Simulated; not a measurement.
Theory: DFT PBE, scalar-relativistic, plane waves, PAW. Settings: cutoff 420 eV, Γ-centred meshes spaced at most about 0.3 Å⁻¹, and about 0.25 Å⁻¹ or finer for metals (2π included), Gaussian smearing. No spin polarisation.

Temperature and zero-point effects are left out.

Question: Order these relaxed structures of PbI₂ by energy, lowest first, with the energy over the lowest of them.
A.

Space group P-3m1 (No. 164). a = 4.678 Å, b = 4.678 Å, c = 7.693 Å, α = 90.00°, β = 90.00°, γ = 120.00°
```csv
atom,site,symmetry,x,y,z
Pb,1a,-3m.,0.0000,0.0000,0.0000
I,2d,3m.,0.3333,0.6667,0.2412
```

B.

Space group Pn-3m:1 (No. 224). a = 7.143 Å, b = 7.143 Å, c = 7.143 Å, α = 90.00°, β = 90.00°, γ = 90.00°
| atom | site | symmetry | x | y | z |
| --- | --- | --- | --- | --- | --- |
| Pb | 2a | -43m | 0.0000 | 0.0000 | 0.0000 |
| I | 4b | .-3m | 0.2500 | 0.2500 | 0.2500 |

C.

Space group P6/mmm (No. 191). a = 5.859 Å, b = 5.859 Å, c = 3.834 Å, α = 90.00°, β = 90.00°, γ = 120.00°
```json
{"atom": "Pb", "site": "1a", "symmetry": "6/mmm", "x": "0.0000", "y": "0.0000", "z": "0.0000"}
{"atom": "I", "site": "2d", "symmetry": "-6m2", "x": "0.3333", "y": "0.6667", "z": "0.5000"}
```

Answer: A (0 meV/atom), B (197 meV/atom), C (754 meV/atom). Forms: A cadmium iodide type, P-3m1; B anti-cuprite type, Pn-3m; C P6/mmm. Counting I atoms around Pb (those within 1.25 times the shortest such distance or 1.15 times the sum of covalent radii; the shortest distance is added where it is long for a bond): A has Pb 6; B has Pb 4; C has Pb 12 from 3.9 Å. Origin: A, reached from a cell as deposited in COD, among other starts; B and C, invented. The lowest form computed isn't among them: it has space group R-3m (No. 166), 48.6 Å³/atom, is reached from a cell as deposited in COD and lies under 1 meV/atom below the best shown.

Weakly bound directions are ill-defined at this level, which has no dispersion term (P-3m1), and this can change margins and order among such cells. These runs have no spin–orbit coupling, which can matter for I and Pb. Cells relaxed within their symmetry can be saddle points. Some structure types and database cells were kept out of the candidates from the start, so a known form may be missing.
